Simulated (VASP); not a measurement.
## ErS under changes of volume

One of the cells (20.549 Å³/atom); the others are scaled copies at fixed shape and fractional positions:

```
Er S
1.0
     0.00000    2.73902    2.73902
     2.73902    0.00000    2.73902
     2.73902    2.73902    0.00000
Er S
1 1
Cartesian
  0.0000 0.0000 0.0000
  2.7390 2.7390 2.7390
```

| Quantity | Value |
| --- | --- |
| Program | VASP 6.6.1 |
| Functional | PBE |
| Potentials or basis | VASP PAW PBE potentials, release 64 (Er, S) |
| Cutoff | 520 eV |
| k mesh | 8 × 8 × 8 |
| Occupations | fermi-dirac, width 0.05 eV |
| Spin | collinear spin, ferromagnetic start |
| Starting moments | [3.0, 0.0] μB |

| volume (Å³/atom) | energy over the lowest point (meV/atom) | pressure (GPa) | moment (μB per cell) |
| --- | --- | --- | --- |
| 18.937 | ? | ? | ? |
| 19.340 | 61.03 | 9.7 | 2.31 |
| 19.743 | 39.49 | 7.6 | 2.30 |
| 20.549 | 11.33 | 4.0 | 2.30 |
| 20.952 | 3.79 | 2.3 | 2.29 |
| 21.355 | 0.00 | 0.9 | 2.29 |

Q: What does the run at 18.937 Å³/atom give?

A: Energy over the lowest point 88.31 meV/atom; pressure 12.2 GPa; moment 2.31 μB per cell.

Worked out: A Birch-Murnaghan fit of order 3 (a polynomial in V^(-2/3)) to the other rows has its minimum at 21.60 Å³/atom, just outside them, with B0 = V·E''(V) = 68 GPa and B' = 4.4. It gives 88.30 meV/atom at 18.937 Å³/atom, against the run's 88.31, and -dE/dV = 12.1 GPa, against 12.2. A straight line through the other rows of the moment, of slope -0.00923 μB per Å³/atom, extrapolates to 2.31 μB, against the run's 2.31.

Energies are extrapolated to zero smearing.

Caveats: the magnetic or orbital state may not be the lowest; without U or exact exchange the f levels are misplaced, which can close gaps and shift moments and volumes.

Cost: 6 timed runs behind this (PBE equation of state; inputs of 2 atoms) needed 64 to 78 s of wall time each (median 71 s), on one MPI rank of AMD EPYC 9R45 (Zen 5). Launch command: `mpirun -np 1 vasp_std > vasp.out`. The hosts were shared, so the times are rough.
